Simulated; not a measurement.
Lattice dynamics at Γ of SnO2 (Pa-3)

Perturbation theory with PBEsol on the PBEsol cell, ground state and force constants on a 4×4×4 mesh. No spin polarisation and no zero-point or thermal motion.

It is cubic, Pa-3 (No. 205); a = 5.112 Å in the conventional setting, 11.13 Å³ an atom. Around Sn lie 6 O at 2.09 Å; around O lie 3 Sn at 2.09 Å.

```xyz
12
Lattice="5.1123 0.0000 0.0000 0.0000 5.1123 0.0000 0.0000 0.0000 5.1123" Properties=species:S:1:pos:R:3 pbc="T T T"
Sn    0.0000    2.5561    2.5561
Sn    2.5561    2.5561    0.0000
Sn    2.5561    0.0000    2.5561
Sn    0.0000    0.0000    0.0000
O     1.7350    0.8212    4.2911
O     0.8212    4.2911    1.7350
O     4.2911    1.7350    0.8212
O     3.3773    3.3773    3.3773
O     1.7350    1.7350    1.7350
O     0.8212    3.3773    4.2911
O     4.2911    0.8212    3.3773
O     3.3773    4.2911    0.8212
```

Optical modes without the longitudinal term:

| ω (cm⁻¹) | degeneracy | IR intensity, summed over the level ((D/Å)²/amu) |
| --- | --- | --- |
| 96 | 3 | 19.39 |
| 165 | 2 | 0.00 |
| 168 | 1 | 0.00 |
| 206 | 3 | 36.50 |
| 233 | 1 | 0.00 |
| 290 | 3 | 2.55 |
| 306 | 3 | 0.00 |
| 316 | 1 | 0.00 |
| 438 | 2 | 0.00 |
| 458 | 3 | 147.93 |
| 528 | 3 | 0.00 |
| 611 | 3 | 16.79 |
| 614 | 2 | 0.00 |
| 631 | 3 | 0.00 |

All optical modes at Γ are real, from 96 to 631 cm⁻¹ without the longitudinal term; this says nothing of other wave vectors. With the long-range field the highest mode reaches 659 cm⁻¹. The program warns that the force constants, and all that is formed from them, aren't settled on this k mesh. Of the real levels 5 are infrared active, the strongest at 458 cm⁻¹.

The clamped-ion dielectric constant comes out as 5.76 in all directions. With the ions relaxed, ε⁰ is 25.6 in all directions. Born charges, averaged over directions: Sn +4.43, O -2.21 e. The program notes that the ground state's band table doesn't vouch for all the bands that the response reads.

For comparison, on the r2SCAN cell the mean ε∞ is 4.77 with r2SCAN (ground state on 4×4×4; least gap 1.59 eV in its run on 6×6×6 and the special points).

Spin-orbit coupling is left out.

Cost: 7 timed runs behind this took 10 to 74 s of wall time each (median 22 s), on one NVIDIA H100 GPU, with 2 threads of AMD EPYC 7R13 (Zen 3). Among them: r2SCAN single point (12 atoms), 10 s; PBE band structure (12 atoms), 14 s; PBE relaxation (12 atoms), 19 s; r2SCAN relaxation (12 atoms), 22 s; PBEsol relaxation (12 atoms), 35 s; PBEsol phonon run, 66 s. This isn't a like-for-like benchmark. The hosts were shared with other jobs. The program was a development build.
